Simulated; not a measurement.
A plane-wave DFT run (scalar-relativistic PAW potentials unless the input names others): input and command.

```yaml
crystal:
  lattice:
    - [2.0396626624, 1.1775997872, 6.7303002112]
    - [-2.0396626624, 1.1775997872, 6.7303002112]
    - [0.0, -2.3551995744, 6.7303002112]
  atoms:
    - { symbol: Zn, position: [0.4993017863, 0.4993017863, 0.4993017863] }
    - { symbol: Cd, position: [0.0020109336, 0.0020109336, 0.0020109336] }
    - { symbol: Se, position: [0.1302957528, 0.1302957528, 0.1302957528] }
    - { symbol: Se, position: [0.6183915274, 0.6183915274, 0.6183915274] }
basis:
  ecutwfc: 420
kpoints:
  mp_grid: { grid: [9, 9, 9] }
hamiltonian:
  xc: lda
scf:
  occupations: { method: gaussian, width: 0.02 }
  max_iter: 75
output:
  FORCES: true
  eigenvalues: true
  stress: true
```

```bash
dft run input.yaml --threads 1 --pin off --max-ram 2560MiB --backend cpu --events-out ev --progress --plain --runs-dir out
```

Problem. What is wrong with this input?

Solution. The program refuses it, because of a misspelt key (the key output.forces typed as FORCES). With the key spelt rightly it is accepted.

Abridged log:
```
Error: YAML parse error: error: line 21 column 3: unknown field `FORCES`, expected one of write_density, write_potential, write_potential_components, volumetric_format, write_bands, fatbands, populations, hubbard, elf, band_densities, bader, dos, optics, efg, charged_corrections, wannier, polarization, topological_invariants, transmission, current_voltage, crpa, pair_interaction, rpa_energy, embedding, core_levels, xc_energy_on_converged_density, boltztrap, local_orbitals, orbitals, eigenstates, states_by_energy, atomic_orbital_hamiltonian, active_space, given_orbital_levels, support_matrices, ...
  --> <input>:21:3
   |
19 |   max_iter: 75
20 | output:
21 |   FORCES: true
   |   ^ unknown field `FORCES`, expected one of write_density, write_potential, write_potential_components, volumetric_format, write_bands, fatbands, populations, hubbard, elf, band_densities, bader, dos, optics, efg, charged_corrections, wannier, polarization, topological_invariants, transmission, current_voltage, crpa, pair_interaction, rpa_energy, embedding, core_levels, xc_energy_on_converged_density, boltztrap, local_orbitals, orbitals, eigenstates, states_by_energy, atomic_orbital_hamiltonian, active_space, given_orbital_levels, support_matrices, forces, stress, cutoff_correction, eigen ...
22 |   eigenvalues: true
23 |   stress: true
   |
```